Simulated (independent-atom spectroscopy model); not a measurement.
Line intensities are computed for a thin foil, without absorption or detector efficiency. Only a fixed set of main lines is modelled (Kα, Kβ; from Sc Lℓ, Lη, Lα, Lβ1-4,6,15, Lγ1-3; from Gd Mα and Mβ, which are rough), and Siegbahn partners within 80 eV are merged at their weighted mean. Lines under 0.5 % are left out. Conditions: 200 keV beam, spectrum up to 20 keV.

Problem. Which composition gives this spectrum?

```csv
energy (keV),relative intensity
0.395,3.6
0.401,1.3
0.452,8.9
0.458,3.3
0.525,100.0
0.529,1.2
0.615,6.2
0.628,1.7
0.704,58.2
0.718,16.6
0.792,3.3
4.509,40.3
4.932,5.2
6.400,79.2
7.058,10.6
```

In this model the signal per atom, relative to the largest, is 1.00 for the peak at 4.509, 0.497 for the peak at 0.525, 0.983 for the peak at 6.400.

A. TiFe₃O₆
B. Ti₅Fe₇O₁₈
C. TiFe₅O₈
D. TiFe₂O₅

Solution. D. Assignments: 0.395 Ti Lℓ, 0.401 Ti Lη, 0.452 Ti Lα1,2, 0.458 Ti Lβ1, 0.525 O Kα1,2, 0.529 Ti Lβ3,4, 0.615 Fe Lℓ, 0.628 Fe Lη, 0.704 Fe Lα1,2, 0.718 Fe Lβ1, 0.792 Fe Lβ3,4, 4.509 Ti Kα1,2, 4.932 Ti Kβ1,3, 6.400 Fe Kα1,2, 7.058 Fe Kβ1,3. Intensity over signal per atom gives Ti 40.3/1.00 ≈ 40, O 100.0/0.497 ≈ 200, Fe 79.2/0.983 ≈ 81, in the ratio 1 : 5 : 2.
